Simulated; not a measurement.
**ScAg: a single-point run**

Aim: a sound single-point run of ScAg. The structure is shown as the input types it.

Program: an electronic-structure code. Level of theory: DFT, PBEsol, PAW with the program's default frozen-core files, scalar-relativistic; levels and slopes on a fine mesh, independent-particle optical spectra. These are calculated values, not measurements.

1 further run of the same task is left out (it didn't finish).

### Step 1. Starting point

Symmetry: Pm-3m, No. 221, cubic system. The conventional cell has a = 3.384 Å, b = 3.384 Å, c = 3.384 Å, α = 90.00°, β = 90.00°, γ = 90.00°. Sc (site symmetry m-3m) is surrounded by 8 Ag at 2.93 Å. Ag (site symmetry m-3m) is surrounded by 8 Sc at 2.93 Å.

As a file:

```
CELL_PARAMETERS angstrom
3.38364 0.00000 0.00000
0.00000 3.38364 0.00000
0.00000 0.00000 3.38364
ATOMIC_POSITIONS crystal
Sc 0.50000 0.50000 0.50000
Ag 0.00000 0.00000 0.00000
```

### Step 2. Running it

input.yaml

```yaml
crystal:
  lattice:
    - [3.38364446018, 0.0, 0.0]
    - [0.0, 3.38364446018, 0.0]
    - [0.0, 0.0, 3.38364446018]
  atoms:
    - { symbol: Sc, position: [0.5, 0.5, 0.5] }
    - { symbol: Ag, position: [0.0, 0.0, 0.0] }
kpoints:
  mp_grid: { grid: [1, 1, 1] }
scf:
  occupations: { method: fermi_dirac, width: 0.1 }
  max_iter: 50
hamiltonian:
  xc: pbesol
  pseudopotentials: { kind: paw }
output:
  forces: true
  stress: true
  eigenvalues: true
  eigenstates:
    nscf_kmesh: { grid: [16, 16, 16] }
    de_dk: true
    e_range: [-14, 14]
  optics:
    e_range: [0, 25]
    de: 0.2
    sigma: 0.2
    bands: { spectra_wanted_up_to: 25 }
    nscf_kmesh: { grid: [16, 16, 16] }
    drude_damping: 0.1
checkpoint:
  write: ck
  write_wavefunctions: false
```

Run with:

```
$ dft run input.yaml --threads 1 --pin off --max-ram 3072MiB --backend cpu --events-out ev --progress --plain --runs-dir out
```

Output:

```text
Engine: dft
Pseudopotentials: kind: paw
Pseudopotential: Sc, paw, valence charge 11, recommended cutoff 420 eV (normal), Sc.paw
Pseudopotential: Ag, paw, valence charge 19, recommended cutoff 420 eV (normal), Ag.paw
Functional definition: PBEsol
  exchange = pbesol_x
  correlation = pbesol_c
Crystal: 2 atoms, lattice volume = 38.740 Å³
Basis set: ecut = 420 eV, 739 PW (Γ), exchange–correlation on 48×48×48 points (8 copies of the dense FFT grid, shifted against one another)
Bands: 19, of which v1, the nominal top of the filled ones, is band 15 counted from 1 (14 counted from 0)
Symmetry: 48 space group operations
Space group: Pm-3m (ITA 221), of the structure as read, at distance tolerance 3.4e-5 Å
k-points: 1
Non-local potential: Sc, projectors of the file, l = 0: 3, l = 1: 2, l = 2: 3, l = 3: 1
Non-local potential: Ag, projectors of the file, l = 0: 3, l = 1: 2, l = 2: 2, l = 3: 1
PAW form: soft (Blöchl's): semilocal exchange-correlation on the pseudo side does not see the compensation charge
PAW frozen core: Sc, regenerated for the run's functional, and the local potential with it (the file was generated under x = pbe(κ = 0.804, μ = 0.2195149727645171), c = pbe(β = 0.06672455060314922))
PAW frozen core: Ag, regenerated for the run's functional, and the local potential with it (the file was generated under x = pbe(κ = 0.804, μ = 0.2195149727645171), c = pbe(β = 0.06672455060314922))
PAW one-centre angular grid: Sc, 590 points (default); XC on 64 Gauss nodes
PAW one-centre angular grid: Ag, 590 points (default); XC on 64 Gauss nodes
Initial density: superposition of atomic densities (neutral atoms: chi_scale 0, normalization atom), corrected by the library's trained network
Initial wavefunctions: pseudopotential atomic-orbital guess
Functional: x = pbesol(κ = 0.804, μ = 0.12345679012345678), c = pbesol(β = 0.046)
SCF iter   1: F=—  HF=-9638.505149 eV  |F-HF|=—  |Δ(HF+E_count)|=         —  Δρ=7.45e-2  dr2=2.26e0  ethr=1.77e-3  ⟨swp⟩=5.0  Hψ=68  notcnv=0
preconditioner: auto → none  [metal: Δε(μ)=0.000 eV  Ē_g=6.899 eV  σ=0.100 eV  W_gap=0.00  n_scr=6 (ndim 8)  ℏωp=22.3 eV  f_vac=0.000  D(μ)=10.00/eV (n_scr^D=202)  sad-step TF]
SCF iter   2: F=—  HF=-9638.251162 eV  |F-HF|=—  |Δ(HF+E_count)|=   2.54e-1  Δρ=4.76e-2  dr2=1.23e0  ethr=1.77e-3  ⟨swp⟩=2.0  Hψ=32  notcnv=0
SCF iter   3: F=—  HF=-9637.914317 eV  |F-HF|=—  |Δ(HF+E_count)|=   3.37e-1  Δρ=1.25e-2  dr2=4.54e-2  ethr=1.77e-3  ⟨swp⟩=2.0  Hψ=30  notcnv=0
SCF iter   4: F=—  HF=-9637.900836 eV  |F-HF|=—  |Δ(HF+E_count)|=   1.35e-2  Δρ=6.08e-3  dr2=1.06e-2  ethr=1.51e-4  ⟨swp⟩=2.0  Hψ=46  notcnv=0
SCF iter   5: F=—  HF=-9637.898676 eV  |F-HF|=—  |Δ(HF+E_count)|=   2.16e-3  Δρ=2.60e-3  dr2=1.96e-3  ethr=3.52e-5  ⟨swp⟩=3.0  Hψ=36  notcnv=0
SCF iter   6: F=—  HF=-9637.898104 eV  |F-HF|=—  |Δ(HF+E_count)|=   5.72e-4  Δρ=5.14e-4  dr2=8.07e-5  ethr=6.52e-6  ⟨swp⟩=3.0  Hψ=35  notcnv=0
SCF iter   7: F=—  HF=-9637.898070 eV  |F-HF|=—  |Δ(HF+E_count)|=   3.38e-5  Δρ=5.94e-5  dr2=1.08e-6  ethr=2.69e-7  ⟨swp⟩=3.0  Hψ=35  notcnv=0
SCF iter   8: F=—  HF=-9637.898041 eV  |F-HF|=—  |Δ(HF+E_count)|=   2.86e-5  Δρ=3.38e-6  dr2=3.58e-9  ethr=3.60e-9  ⟨swp⟩=3.0  Hψ=35  notcnv=0
SCF iter   9: F=-9637.898041 eV  HF=-9637.898041 eV  |F-HF|=1.82e-12  |Δ(HF+E_count)|=  9.30e-10  Δρ=1.11e-7  dr2=3.25e-12  ethr=1.00e-12  ⟨swp⟩=3.0  Hψ=90  notcnv=0
SCF 1 converged in 9 iterations: F = -9637.898041 eV  dr2 = 3.25e-12
NSCF: frozen V_eff on 165 k-points
Optics k sum: 0 of 165 k-points
[...]
NSCF: frozen V_eff on 165 k-points
output.optics: what the bands over the 47 summed would add to eps1, eps2 and the energy-loss function is held between a lower and an upper bound (5 Lanczos steps). eps1, eps2 and their loss function (loss_summed_bands) are given on every row as the summed bands alone make them. Along an axis, on a row where the two bounds hold the loss function to about 1 % of the greater of itself and 0.5 % of |1/eps|, its cell (loss_completed) is given, with the completed eps1 and eps2 that it is formed of (a cell that is left empty reads nan in the table and null in the record). The two bounds hold it so along every axis on all 125 rows up to 25.000 eV. The run works to bound the rows up to 25.000 eV and no higher ones: a peak of the loss function over that energy may be left empty with no warning. To have the run work for it, set output.optics.bands.spectra_wanted_up_to to a higher energy. perfect_screening_sum, loss_f_sum_n_eff and, beside carriers, perfect_screening_limit are those of loss_summed_bands: over the bounded function the two sums would run over rows that are not all bounded, and lack what the bands left out lay past the top of the energy grid. Bounded is said of the bands left out alone, which are those that the basis at basis.ecutwfc holds: it says nothing of that cutoff, of the k-point mesh, of what the sum inside its cells errs by (eps2_relative_error), of the factors of all_electron_strengths, nor of how far the SCF is converged. The bands left out are taken at the k-points, and what their mean over the points' cells stands off that by is in neither bound: the run's estimate of it, which the test of a row counts in, is 0.02 % of |eps| at the most among the values given; where the mean stood off by over 0.5 % the points' spread read 0.1 to 3 times that
SCF converged after 9 iterations
Free energy (F): -9637.898041 eV
Harris-Foulkes:  -9637.898041 eV  (|F-HF|=1.82e-12)
Internal energy: -9637.620782 eV  (E = F + TS)
E sigma→0 (E₀):  -9637.759412 eV
Entropy (-TS):   -0.277259 eV (-138.629 meV/atom)
Fermi energy:    15.699325 eV
--- Per-component energies (eV) ---
  E_band       = -424.095082
  E_kinetic    = 790.061392
  E_local      = -3350.717019  (includes V_loc(G=0)·N_el)
  E_nonlocal   = 173.768309
  E_hartree    = 1430.820799
  E_xc         = -287.822109
  E_vxc        = -363.968525  (∫ρ·V_xc dr)
  E_paw        = -4770.942488  (= ΣΔE_a)
  E_vpaw       = -534.881271  (= ΣTr[D̂ρ^β])
  E_aug_tail   = 0.000306  (compensation charges beyond the density's cutoff)
  E_ewald      = -3623.241737
  E_core_change = 0.451764  (= ΣΔE_core)
  E_smearing   = -0.277259  (= −TS)
  E_closure    = 0.000000  (closes the sum)
  Σ components = -9637.898041   (vs F -9637.898041, Δ=0.00e0)
--- Forces (eV/Å), atoms counted from 1 ---
  atom   1  Sc     0.00000000     0.00000000    -0.00000000
  atom   2  Ag     0.00000000     0.00000000    -0.00000000
  max |Σ_I F_I| component: 5.72e-28 eV/Å
--- Stress (GPa, compression-positive) ---
      -14.464314       0.000000       0.000000
        0.000000     -14.464314       0.000000
        0.000000       0.000000     -14.464314
  P = ⅓ Tr σ = -14.4643 GPa (-144.643 kbar)
--- Band table (eV) ---
  k-point 0: bands = ["-78.9938", "-42.5019", "-42.5019", "-42.5019", "-33.3617", "-12.1373", "-12.1373", "-12.1373", "6.9139", "7.6490", "7.6490", "8.7714", "8.7714", "8.7714", "15.6993", "15.6993", "18.5886", "18.5886", "18.5886"]
--- Fermi surface from the table of eigenstates, both spin states counted (twice the sheets' area in a run without spin) ---
  How far the three rows differ hints at the mesh's error and does not bound it.
  reading                E - E_F (eV)   area (Å⁻²)  resistivity times mean free path along x, y, z (Ω·m²), under one mean free path over the surface
  by tetrahedra               -1.2174       35.305  8.6593e-16  8.6593e-16  8.6593e-16
  by the states' slopes       -1.1961       29.477  1.0371e-15  1.0371e-15  1.0371e-15
  on every second point       -1.2346       30.859  9.9067e-16  9.9067e-16  9.9067e-16
```

Wall time 74 s (1 thread of Intel Xeon Platinum 8488C (Sapphire Rapids), shared host); peak memory 1.1 GiB.

### Step 3. Can this be trusted?

The program finished normally, with warnings (optics on partly filled bands). That alone doesn't make the input a sound one.

The suspect setting: kpoints.mp_grid.grid is [1, 1, 1]. Band dispersion is ignored when only one k-point is used.

Run again and compare: set kpoints.mp_grid.grid to [10, 10, 10].

### Step 4. A check with that setting changed

Besides the cure, the input differs in scf.max_iter.

input.yaml: that of step 2 with these lines changed.

```diff
@@ -9,6 +9,5 @@
 kpoints:
-  mp_grid: { grid: [1, 1, 1] }
+  mp_grid: { grid: [10, 10, 10] }
 scf:
   occupations: { method: fermi_dirac, width: 0.1 }
-  max_iter: 50
 hamiltonian:
```

Run with:

```
$ dft run input.yaml --threads 1 --pin off --max-ram 3072MiB --backend cpu --events-out ev --progress --plain --runs-dir out
```

From the output:

```text
[...]
Basis set: ecut = 420 eV, 739 PW (Γ), exchange–correlation on 48×48×48 points (8 copies of the dense FFT grid, shifted against one another)
[...]
k-points: 56 of 1000
[...]
SCF iter   1: F=—  HF=-9634.261246 eV  |F-HF|=—  |Δ(HF+E_count)|=         —  Δρ=8.54e-3  dr2=2.88e-2  ethr=1.77e-3  ⟨swp⟩=4.2  Hψ=3995  notcnv=0
preconditioner: auto → none  [metal: Δε(μ)=0.065 eV  Ē_g=5.939 eV  σ=0.100 eV  W_gap=0.16  n_scr=6 (ndim 8)  ℏωp=22.3 eV  f_vac=0.000  D(μ)=1.78/eV (n_scr^D=18)  sad-step TF]
SCF iter   2: F=—  HF=-9634.254370 eV  |F-HF|=—  |Δ(HF+E_count)|=   6.88e-3  Δρ=3.77e-3  dr2=6.76e-3  ethr=9.61e-5  ⟨swp⟩=2.8  Hψ=1944  notcnv=0
[...]
SCF iter   7: F=—  HF=-9634.252122 eV  |F-HF|=—  |Δ(HF+E_count)|=  4.51e-10  Δρ=2.28e-7  dr2=1.95e-11  ethr=3.50e-11  ⟨swp⟩=2.0  Hψ=1874  notcnv=0
SCF iter   8: F=-9634.252122 eV  HF=-9634.252122 eV  |F-HF|=3.64e-12  |Δ(HF+E_count)|=  1.09e-11  Δρ=2.41e-8  dr2=1.32e-13  ethr=1.00e-12  ⟨swp⟩=4.8  Hψ=3986  notcnv=0
[...]
SCF converged after 8 iterations
Free energy (F): -9634.252122 eV
[...]
E sigma→0 (E₀):  -9634.221092 eV
[...]
Fermi energy:    13.967015 eV
[...]
  P = ⅓ Tr σ = -0.0006 GPa (-0.006 kbar)
[...]
```

It took 83 s on 1 thread of Intel Xeon Platinum 8488C (Sapphire Rapids), shared host; peak memory 1.1 GiB.

```tsv
run	ending	energy change	pressure (GPa)	gap (eV)	force (eV/Å)	cycles	time
first try	converged	-1.82 eV/atom	-14.5	0.00	0.00	9	74 s
second try	converged	0	0.0	0.00	0.00	-	83 s
```

### Step 5. Results

| quantity | value |
| --- | --- |
| first try | converged, 9 SCF cycles |
| fault in the input | one k-point |
| second try | converged, 8 SCF cycles |
| energy (zero set by the potentials) | -9634.2521 eV |
| pressure | 0.00 GPa |
| gap on the mesh | none (metal on this mesh) |
| largest force | 0.000 eV/Å |

In words: Both runs converge, but the first lies -1.82 eV/atom from the second; on mending, the pressure goes from -14.5 to 0.0 GPa. The second, on usual settings, is the one to trust of the two, though its own convergence isn't tested here.
